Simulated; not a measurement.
Crystal: YbB6.

```xyz
7
Lattice="4.1444 0.0000 0.0000 0.0000 4.1444 0.0000 0.0000 0.0000 4.1444" Properties=species:S:1:pos:R:3 pbc="T T T"
Yb    0.0000    0.0000    0.0000
B     2.0722    2.0722    3.2865
B     2.0722    2.0722    0.8579
B     2.0722    3.2865    2.0722
B     3.2865    2.0722    2.0722
B     2.0722    0.8579    2.0722
B     0.8579    2.0722    2.0722
```

- Program: an electronic-structure code
- Task: relaxation of the atoms
- Functional: PBE
- Potentials or basis: built-in PAW
- Cutoff: 420 eV (not typed: the program's choice for these potentials)
- k mesh: 5 × 5 × 5
- Occupations: fermi-dirac, width 0.05 eV
- Spin: collinear spin, ferromagnetic start
- Starting moments: [1.0, 0.0, 0.0, 0.0, 0.0, 0.0, 0.0] μB

At the start: volume 10.17 Å³/atom.

Q: Where does the relaxation end?

A: Over 4 steps the energy falls by 17.8 meV/atom; space group Pm-3m (No. 221, to 0.05 Å); moment 0.00 μB per cell.

Step by step:
```tsv
step	energy change (eV)	largest force (eV/Å)
1	0.0000	1.6206
2	-0.0868	0.8956
3	-0.1248	0.0071
4	-0.1248	0.0083
```

Final structure:
```xyz
7
Lattice="4.1444 0.0000 0.0000 0.0000 4.1444 0.0000 0.0000 0.0000 4.1444" Properties=species:S:1:pos:R:3 pbc="T T T"
Yb    0.0000    0.0000    0.0000
B     2.0722    2.0722    3.3123
B     2.0722    2.0722    0.8321
B     2.0722    3.3123    2.0722
B     3.3123    2.0722    2.0722
B     2.0722    0.8321    2.0722
B     0.8321    2.0722    2.0722
```

Caveat: without U or exact exchange the f levels are misplaced, which can shift volumes; the starting moments weren't kept; the thresholds are loose for stress.

Cost: the PBE relaxation behind this (7 atoms in its input) took 4.5 s of wall time on 4 threads of Arm Neoverse V2, with a peak memory of 0.36 GiB. Command: `dft run input.yaml --threads 4 --pin off --max-ram 11264MiB --backend cpu --events-out ev --progress --plain --runs-dir out`. The host was shared, and the program was a development build.
